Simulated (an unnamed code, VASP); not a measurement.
One calculation of BP, two programs

```xyz
2
Lattice="0.0000 2.2742 2.2742 2.2742 0.0000 2.2742 2.2742 2.2742 0.0000" Properties=species:S:1:pos:R:3 pbc="T T T"
B     0.0000    0.0000    0.0000
P     1.1371    1.1371    1.1371
```

Alike in both runs: task relaxation of cell and atoms; functional PBE; k mesh 10 × 10 × 10; no spin polarisation.

```csv
,VASP,unnamed code
version,VASP 6.6.1,unnamed code
potentials or method,"VASP PAW PBE potentials, release 64 (B, P)","scalar-relativistic, plane waves, PAW"
plane-wave cutoff (eV),600,420
occupations,"gaussian, width 0.01 eV",fixed
valence electrons in the cell,8,8
```

```csv
,VASP,unnamed code,unnamed code less VASP
"gap on the k mesh at the Fermi level, each at its own relaxed structure (eV)",1.25,1.25,+0.006
relaxed volume (Å³/atom),11.75,11.76,+0.017
relaxed cell length with the largest relative difference (Å),3.215,3.216,+0.0015
```

A k mesh can miss the band edges.

Time and hardware:

|  | VASP | unnamed code |
| --- | --- | --- |
| wall time | not given | 3.4 s |
| run on | 1 core | 1 thread |
| processor | Intel Xeon Platinum 8259CL (Skylake/Cascade Lake) | Arm Neoverse V2 |
| launch command | `mpirun -np 1 vasp_std > vasp.out` | `dft run input.yaml --threads 1 --pin off --max-ram 3072MiB --backend cpu --events-out ev --progress --plain --runs-dir out` |

Each time is that of a single run on a host shared with other jobs, which can slow it. The unnamed code's time covers its whole relaxation, of 3 steps. The unnamed code was a development build.
